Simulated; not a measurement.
Crystal: YbP.

```
Yb P
1.0
     0.00000    2.77575    2.77575
     2.77575    0.00000    2.77575
     2.77575    2.77575    0.00000
Yb P
1 1
Cartesian
  2.7757 2.7757 2.7757
  0.0000 0.0000 0.0000
```

Base run:

| Property | Result |
| --- | --- |
| Program | unnamed code |
| Functional | LDA |
| Potentials or basis | built-in PAW |
| Cutoff | 420 eV (not typed: the program's choice for these potentials) |
| k mesh | 6 × 6 × 6 |
| Occupations | fermi-dirac, width 0.05 eV |
| Spin | non-collinear spin, ferromagnetic start, spin-orbit coupling |
| Starting moments | [[0.577, 0.577, 0.577], [0.0, 0.0, 0.0]] μB |

Its results: band gap on the k mesh none (metal or under the smearing width); pressure -4.3 GPa; net moment 0.00 μB per cell.

Problem. The run is repeated on the same cell with these changes: functional from LDA to PBEsol. What comes out?

Solution. Band gap on the k mesh none (metal or under the smearing width); pressure -1.7 GPa; net moment 0.00 μB per cell.

PBEsol binds less tightly than LDA, so the same cell stands under more pressure.

Caveats: without U or exact exchange the f levels are misplaced, which can close gaps and shift moments and volumes; the PAW data sets come from PBE, with cores solved anew for the run's functional, which leaves a small shift of forces and pressure; the starting moments weren't kept; the thresholds are loose for stress.

Wall time of the runs with 2 atoms in the input: LDA band structure with spin-orbit coupling, 53 s; PBEsol band structure with spin-orbit coupling, 57 s. They ran on 2 threads of Arm Neoverse V1. Launch command: `dft run input.yaml --threads 2 --pin off --max-ram 5632MiB --backend cpu --events-out ev --progress --plain --runs-dir out`. This isn't a like-for-like benchmark. The hosts were shared, and the program was a development build.
